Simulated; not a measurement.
## GaN: symmetry broken, then relaxed

All numbers below come from an electronic-structure code, DFT r2SCAN, scalar-relativistic, plane waves, PAW. Cutoff 500 eV, Γ-centred 12×12×4 k-points, Gaussian smearing of 0.05 eV. No spin polarisation. Energies are free energies at this smearing, counted from the undisturbed cell; pressure is positive in compression.

Zero of the scan (relaxed at this level):

```
Ga N
1.0
     3.18310    0.00000    0.00000
    -1.59155    2.75664    0.00000
     0.00000    0.00000    5.18360
Ga N
2 2
Direct
  0.33333 0.66667 0.99911
  0.66667 0.33333 0.49911
  0.33333 0.66667 0.37589
  0.66667 0.33333 0.87589
```

The atoms are displaced (Å, in the unstrained cell):

```
atom ux uy uz
 Ga1   0.212  -0.136   0.308
 Ga2  -0.116  -0.095   0.013
  N3   0.075   0.033  -0.138
  N4  -0.171   0.197  -0.183
```

Cell and atoms are then relaxed.

Question: Does the relaxation return to the undisturbed structure?

Answer: Yes (up to a choice of domain or origin): same space group and volume, and an energy 0.0 meV/atom from it. The disturbance itself cost 990.4 meV/atom. The final space group reads P6_3mc (tolerance 0.05 Å) and the volume changes by 0.00 %.

Final structure:

```
Ga N
1.0
     3.18313    0.00000   -0.00001
    -1.59157    2.75667    0.00000
    -0.00001    0.00000    5.18353
Ga N
2 2
Direct
  0.33333 0.66667 0.99911
  0.66667 0.33333 0.49911
  0.33333 0.66667 0.37589
  0.66667 0.33333 0.87589
```

The relaxation, step by step (energy from the first step; small jumps at an unchanged geometry come where the plane waves are selected anew for the new cell):

```
step  ΔE (meV/atom) largest force component (eV/Å) pressure (GPa)
   1            0.0                          16.445           31.22
   2         -572.3                           6.727           13.72
   3         -947.5                           2.125            6.34
   4         -990.0                           0.040            1.15
   5         -990.4                           0.004            0.05
   6         -990.4                           0.000            0.00
   7         -990.4                           0.000            0.00
```

Frames along the relaxation (Å, eV/Å):

```xyz
4
Lattice="3.183 0.000 0.000 -1.592 2.757 0.000 0.000 0.000 5.184" Properties=species:S:1:pos:R:3:forces:R:3 pbc="T T T" step=1
Ga    0.212    1.702    5.487   -1.267   -0.166  -16.445
Ga    1.475    0.824    2.600    0.918    0.465    0.810
N     0.075    1.871    1.811   -2.266    0.895   13.454
N     1.421    1.116    4.358    2.616   -1.194    2.181
4
Lattice="3.189 0.036 -0.109 -1.564 2.752 0.093 -0.178 0.072 5.139" Properties=species:S:1:pos:R:3:forces:R:3 pbc="T T T" step=2
Ga    0.025    1.855    5.313   -1.895    1.120   -6.712
Ga    1.423    0.887    2.596    0.595    0.501   -1.646
N    -0.045    1.919    1.813   -1.249   -0.152    6.727
N     1.359    1.112    4.377    2.549   -1.468    1.631
4
Lattice="3.165 -0.004 0.004 -1.586 2.748 -0.012 0.007 -0.019 5.111" Properties=species:S:1:pos:R:3:forces:R:3 pbc="T T T" step=3
Ga    0.036    1.808    5.153   -0.655    0.266   -2.125
Ga    1.573    0.895    2.572    0.147    0.144   -0.661
N     0.005    1.825    1.860   -0.149   -0.117    2.109
N     1.564    0.908    4.454    0.658   -0.293    0.678
4
Lattice="3.172 -0.003 -0.002 -1.589 2.748 0.002 -0.003 0.001 5.190" Properties=species:S:1:pos:R:3:forces:R:3 pbc="T T T" step=4
Ga   -0.005    1.833    5.189    0.000   -0.005   -0.034
Ga    1.584    0.914    2.593    0.001    0.006   -0.040
N    -0.002    1.831    1.948   -0.003   -0.003    0.034
N     1.581    0.916    4.541    0.003    0.003    0.039
4
Lattice="3.183 0.000 0.000 -1.592 2.757 0.000 0.000 0.000 5.182" Properties=species:S:1:pos:R:3:forces:R:3 pbc="T T T" step=5
Ga    0.000    1.838    5.177    0.001    0.000    0.004
Ga    1.592    0.919    2.586    0.000    0.000    0.004
N     0.000    1.838    1.948    0.000    0.000   -0.003
N     1.591    0.919    4.539   -0.001    0.000   -0.004
4
Lattice="3.183 0.000 0.000 -1.592 2.757 0.000 0.000 0.000 5.184" Properties=species:S:1:pos:R:3:forces:R:3 pbc="T T T" step=6
Ga    0.000    1.838    5.179    0.000    0.000    0.000
Ga    1.592    0.919    2.587    0.000    0.000    0.000
N     0.000    1.838    1.948    0.000    0.000    0.000
N     1.592    0.919    4.540    0.000    0.000    0.000
4
Lattice="3.183 0.000 0.000 -1.592 2.757 0.000 0.000 0.000 5.184" Properties=species:S:1:pos:R:3:forces:R:3 pbc="T T T" step=7
Ga    0.000    1.838    5.179    0.000    0.000    0.000
Ga    1.592    0.919    2.587    0.000    0.000    0.000
N     0.000    1.838    1.948    0.000    0.000    0.000
N     1.592    0.919    4.540    0.000    0.000    0.000
```

Wall-clock times with 4 atoms in the input, where recorded: r2SCAN single point (2 runs), 5 to 32 s each on 1 to 2 threads; r2SCAN cell relaxation, 3.6 min on one thread. They ran on Intel Xeon 6975P-C (Granite Rapids) or virtual AMD Turin (Zen 5). Launch command of the longest: `dft run input.yaml --threads 1 --pin off --max-ram 2560MiB --backend cpu --events-out ev --progress --plain --runs-dir out`. Each time covers all that its run computed. The hosts were shared, so the times are rough. The program was a development build.
